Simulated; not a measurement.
## CaGaSi: what changed settings do

The reference input for the program (plane-wave DFT with PAW):

```yaml
crystal:
  lattice:
    - [4.1079182483, 0.0, 0.0]
    - [-2.0539591241, 3.5575615597, 0.0]
    - [0.0, 0.0, 4.40848383]
  atoms:
    - { symbol: Ca, position: [0.66666667, 0.33333333, 0.0] }
    - { symbol: Ga, position: [0.0, 0.0, 0.5] }
    - { symbol: Si, position: [0.33333333, 0.66666667, 0.5] }
basis:
  ecutwfc: 420
kpoints:
  mp_grid: { grid: [6, 6, 4] }
hamiltonian:
  xc: pbe
scf:
  occupations: { method: gaussian, width: 0.1 }
output:
  forces: true
  stress: true
  eigenvalues: true
```

Command:

```bash
dft run input.yaml --threads 1 --pin off --max-ram 1331MiB --backend cpu --events-out ev --progress --plain --runs-dir out
```

The run converges in 7 SCF iterations on 21 irreducible k-points: pressure 1.11 GPa, no gap.

Settings here are deliberately varied, not converged. Each trial's input is given as a difference from the reference's; energies are extrapolated to zero smearing where there is one, and pressure is positive in compression.

Trial 1 (volume scaled):

```diff
 crystal:
   lattice:
-    - [4.1079182483, 0.0, 0.0]
-    - [-2.0539591241, 3.5575615597, 0.0]
-    - [0.0, 0.0, 4.40848383]
+    - [3.6903520126, 0.0, 0.0]
+    - [-1.8451760063, 3.1959385919, 0.0]
+    - [0.0, 0.0, 3.9603653703]
 kpoints:
-  mp_grid: { grid: [6, 6, 4] }
+  mp_grid: { grid: [3, 3, 2], shift: [0.5, 0.5, 0.5] }
 scf:
+  max_iter: 80
+  convergence: { dr2_threshold: "1e-8 eV" }
```

The run converges in 7 SCF iterations on 4 irreducible k-points: energy 570 meV per atom above the reference, pressure 42.79 GPa, largest force 0.156 eV/Å, no gap. It warns that the SCF threshold is loose for the stress; that the mesh lowers the symmetry.

Trial 2:

```diff
 kpoints:
-  mp_grid: { grid: [6, 6, 4] }
+  mp_grid: { kspacing: 1.5 }
 scf:
-  occupations: { method: gaussian, width: 0.1 }
+  occupations: { method: methfessel_paxton, width: 0.13 }
+  n_extra_bands: 3
+  max_iter: 2
+  convergence: { accept_max_iter: true }
```

It warns that the printed bands weren't solved further after the SCF. The run stops unconverged after 2 SCF iterations (the limit was accepted, so it prints numbers of an unconverged density).

Next try, with these keys changed back:

```diff
 scf:
-  max_iter: 2
-  convergence: { accept_max_iter: true }
+  max_iter: 86
```

The run converges in 8 SCF iterations on 2 irreducible k-points: energy 940 meV per atom above the reference, pressure 2.83 GPa, no gap.

Trial 3:

```diff
 basis:
-  ecutwfc: 420
+  ecutwfc: "44 Ry"
 hamiltonian:
+  dispersion: ts
 scf:
+  max_iter: 93
```

The program refuses the input:

```text
Error: YAML parse error: error: line 16 column 15: hamiltonian.dispersion: `ts` is not `none`, `rvv10`, `d3bj`, `d3bjatm`, `d4` or a map `{method: …, s8: …, a1: …, a2_bohr: …}` (numbers without units, a2 in bohr) or `{method: …, functional: …}`
```

Next try, with these keys changed back:

```diff
 hamiltonian:
-  dispersion: ts
```

The run converges in 6 SCF iterations on 21 irreducible k-points: energy 0.65 meV per atom below the reference, pressure 1.12 GPa, no gap.

Trial 4 (volume scaled):

```diff
 crystal:
   lattice:
-    - [4.1079182483, 0.0, 0.0]
-    - [-2.0539591241, 3.5575615597, 0.0]
-    - [0.0, 0.0, 4.40848383]
+    - [4.4368897827, 0.0, 0.0]
+    - [-2.2184448913, 3.8424592656, 0.0]
+    - [0.0, 0.0, 4.7615253469]
```

The run converges in 7 SCF iterations on 21 irreducible k-points: energy 149 meV per atom above the reference, pressure -7.34 GPa, no gap.

Trial 5:

```diff
-basis:
-  ecutwfc: 420
+basis: {}
 hamiltonian:
+  pseudopotentials: { kind: nc }
```

The run converges in 7 SCF iterations on 21 irreducible k-points: at 1088 eV, the cutoff that these potentials take when none is typed, pressure 1.14 GPa, no gap.

Trial 6:

```diff
 crystal:
   atoms:
-    - { symbol: Ca, position: [0.66666667, 0.33333333, 0.0] }
-    - { symbol: Ga, position: [0.0, 0.0, 0.5] }
-    - { symbol: Si, position: [0.33333333, 0.66666667, 0.5] }
+    - { symbol: Ca, position: [0.7036666667, 0.6543333333, 0.714] }
+    - { symbol: Ga, position: [0.037, 0.321, 1.214] }
+    - { symbol: Si, position: [0.3703333333, 0.9876666667, 1.214] }
 hamiltonian:
+  dispersion: d3bj
 scf:
+  n_extra_bands: 0
+  max_iter: 69
```

The program refuses the input:

```text
Error: inconsistent input (scf.n_extra_bands, scf.occupations.method): n_bands = 14 leaves no empty band above the 14 bands per channel that the deck's 27 electrons occupy, and the occupations search for the Fermi level (a smearing at a finite width, or tetrahedra): a level found among occupied bands alone can fill a metal as an insulator …
```

Next try, with these keys changed back:

```diff
 scf:
-  n_extra_bands: 0
```

The run converges in 6 SCF iterations on 21 irreducible k-points: pressure -1.39 GPa, no gap.

Trial 7:

```diff
 basis:
-  ecutwfc: 420
+  ecutwfc: 310
 kpoints:
-  mp_grid: { grid: [6, 6, 4] }
+  mp_grid: { grid: [1, 2, 2], shift: [0.5, 0.5, 0.5] }
```

The run converges in 7 SCF iterations on 1 irreducible k-point: energy 614 meV per atom below the reference, pressure -2.02 GPa, largest force 0.070 eV/Å, no gap. It warns that the cutoff lies under the recommended one, 420 eV for these potentials; that the mesh lowers the symmetry.

Trial 8:

```diff
 basis:
+  ecutrho_ratio: 10
 kpoints:
-  mp_grid: { grid: [6, 6, 4] }
+  mp_grid: { kspacing: 0.9 }
 scf:
+  eigensolver: { real_solve: false }
+  max_iter: 74
 output:
-  stress: true
+  stress: false
+  dos: { projected: true }
```

The run converges in 8 SCF iterations on 4 irreducible k-points: energy 392 meV per atom above the reference, no gap.

Run times: 10 of the runs behind this (inputs of 3 atoms; 1 unconverged or failed) lasted 1.5 to 15 s of wall time each (median 4.3 s), on one thread (processor not recorded). Among them: PBE single point (8 runs), 1.5 to 15 s each; PBE+D3(BJ) single point, 5.1 s. This isn't a like-for-like benchmark. The program was a development build.
